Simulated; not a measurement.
Notes on ThSO

```
Th S O
1.0
     3.93627    0.00000    0.00000
     0.00000    3.93627    0.00000
     0.00000    0.00000    6.70976
Th S O
2 2 2
Direct
  0.25000 0.25000 0.20075
  0.75000 0.75000 0.79925
  0.25000 0.25000 0.63830
  0.75000 0.75000 0.36170
  0.75000 0.25000 0.00000
  0.25000 0.75000 0.00000
```

Single point with PBE, spin-orbit coupling. Cutoff 420 eV, PAW datasets, 7×7×4 Γ-centred k mesh, methfessel-paxton filling (width 0.016 eV).

The state carries no moments; the state need not be the lowest.

Q: Metal or insulator? Give the gap.

A: The gap is 0.88 eV, direct at the points sampled.

Q: Which element gives electrons and which takes them?

A: Bader charges in e: Th +2.52, S -1.20, O -1.32. In the mean Th gives up most and O takes most.

Q: Is the cell too large or too small?

A: The pressure is 4.7 GPa (compression positive), so with the atoms held at these fractions the cell would first expand.

Q: Which atom feels the largest force, and which way?

A: The largest is on Th1 (and as large on other atoms): 0.14 eV/Å, components (0.00, 0.00, 0.14). It makes 124° with the line to a nearest neighbour, O5 at 2.38 Å.

Q: Which orbitals make up the band edges?

A: Within 0.7 eV of the edges, the states project mainly on S p (72 %) and O p (14 %) below the gap and on Th d (48 %) and Th f (39 %) above it.

Origin: a database entry at a rescaled volume.

The run behind this (6 atoms in its input) took 2.6 min on 2 threads (processor not recorded). The program was a development build.
